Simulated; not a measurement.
BBr₃, one structure, two calculations

Cell: a COD entry, ions relaxed with PBE at fixed cell.

```cif
data_BBr3
_symmetry_space_group_name_H-M 'P6_3/m'
_symmetry_Int_Tables_number 176
_cell_length_a 6.4304
_cell_length_b 6.4304
_cell_length_c 6.8466
_cell_angle_alpha 90.000
_cell_angle_beta 90.000
_cell_angle_gamma 120.000
loop_
_atom_site_label
_atom_site_type_symbol
_atom_site_symmetry_multiplicity
_atom_site_Wyckoff_symbol
_atom_site_fract_x
_atom_site_fract_y
_atom_site_fract_z
B B 2 c 0.3333 0.6667 0.2500
Br Br 6 h 0.0474 0.3612 0.2500
```

One atom of each set is listed.

First run. Method: Kohn–Sham DFT, PBE, plane waves and PAW, scalar-relativistic, 420 eV cutoff, Γ-centred 6×6×5 k-points, Fermi–Dirac smearing 0.01 eV.

```tsv
site	V_zz (10²¹ V/m²)	η
B	2.11	0.00
Br	46.6	0.51
```

Second run. The same atoms and settings, except that the functional is r2SCAN and the cutoff is 500 eV.

**Question.** Given the first result, estimate the second.

**Answer.** 

```json
{"site": "B", "V_zz": "2.25", "η": "0.00", "change of V_zz": "+0.14"}
{"site": "Br", "V_zz": "47.0", "η": "0.49", "change of V_zz": "+0.35"}
```

The largest change of V_zz is on Br, from 46.6 to 47.0. In per cent, |V_zz| changes by +7 on B, +1 on Br (all sites that start above 0.5).

Time and hardware: of two timed runs behind this (inputs of 8 atoms), the shorter took 24 s of wall time and the longer 29 s, on one thread of Arm Neoverse V2. Launch command: `dft run input.yaml --threads 1 --pin off --max-ram 3072MiB --backend cpu --events-out ev --progress --plain --runs-dir out`. The hosts were shared with other jobs. The program was a development build.
